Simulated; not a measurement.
The system is InGaP2.

```
In Ga P
1.0
     2.02737    1.17050    6.63434
    -2.02737    1.17050    6.63434
     0.00000   -2.34101    6.63434
In Ga P
1 1 2
Cartesian
  0.0000 0.0000 9.9466
  0.0000 0.0000 19.8987
  0.0000 0.0000 7.3650
  0.0000 0.0000 17.5231
```

The cell comes from a database or a generator and needn't be the stable form of this composition.

Base run:

- Program: an electronic-structure code
- Functional: r2SCAN
- Potentials or basis: all-electron LAPW, scalar-relativistic
- Cutoff: 249 eV
- Density cutoff: 996 eV
- Basis error allowed: 0.002 eV/atom
- k mesh: 8 × 8 × 8
- Occupations: fermi-dirac, width 0.05 eV
- Spin: no spin polarisation

Its results: band gap on the k mesh 0.95 eV, direct; pressure -1.9 GPa; largest force 0.049 eV/Å.

The run is repeated on the same cell with these changes: functional from r2SCAN to LDA. What comes out?

Band gap on the k mesh 0.36 eV, direct; pressure -4.4 GPa; largest force 0.071 eV/Å.

r2SCAN gives the wider gap, since meta-GGAs in the generalised Kohn-Sham scheme recover part of the derivative discontinuity.

Caveats: spin-orbit coupling is left out, which moves the levels of the heavy elements.

Not every run made on this cell is shown here.

Wall-clock times with 4 atoms in the input: LDA band structure, 48 s; r2SCAN band structure, 54 s. They ran on 2 threads of Arm Neoverse V2. Launch command: `dft run input.yaml --threads 2 --pin off --max-ram 8192MiB --backend cpu --events-out ev --progress --plain --runs-dir out`. This isn't a like-for-like benchmark. The hosts were shared, so the times are rough. The program was a development build.
